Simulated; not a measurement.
Runs of the program on InGaP2. Symmetry: R3m, No. 160, trigonal system. The conventional cell has a = 4.055 Å, b = 4.055 Å, c = 19.903 Å, α = 90.00°, β = 90.00°, γ = 120.00°. In (site symmetry 3m) has 4 P at 2.52 to 2.58 Å as nearest neighbours. Ga (site symmetry 3m) has 4 P at 2.38 to 2.45 Å as nearest neighbours. P (site symmetry 3m) is surrounded by 3 Ga at 2.45 Å and 1 In at 2.58 Å. P (site symmetry 3m) is surrounded by 1 Ga at 2.38 Å and 3 In at 2.52 Å. The cell comes from a database or a generator and needn't be the stable form of this composition.

```csv
cell,target pressure (GPa),gap on the mesh (eV),pressure (GPa)
relaxed to 30 GPa,30,0.63,30.0
relaxed to 10 GPa,10,1.06,10.0
relaxed to 2 GPa,2,0.78,2.0
relaxed to 20 GPa,20,(a),20.0
relaxed to 5 GPa,5,(b),5.0
```

Alike in all rows: task relaxation of cell and atoms; level PBEsol; potentials or basis built-in PAW; no spin polarisation; k mesh 8 × 8 × 8; cutoff (eV) 420; smearing fermi-dirac 0.05 eV.

Q: Estimate the missing entries.

A: (a) 0.85; (b) 0.93.

Caveats: the plane-wave basis is chosen anew once the cell has moved, so the energies of steps on either side of that aren't comparable; spin-orbit coupling is left out, which moves the levels of the heavy elements; the PAW data sets come from PBE, with cores solved anew for the run's functional, which leaves a small shift of forces and pressure.

A k mesh can miss the band edges, and the runs leave out spin-orbit coupling on Ga, In.

Timing: 5 timed runs behind this (PBEsol cell relaxation; inputs of 4 atoms) took 34 to 55 s of wall time each (median 48 s), on 2 threads of Intel Xeon Platinum 8259CL (Skylake/Cascade Lake). Launch command: `dft run input.yaml --threads 2 --pin off --max-ram 5632MiB --backend cpu --events-out ev --progress --plain --runs-dir out`. The hosts were shared with other jobs. The program was a development build.
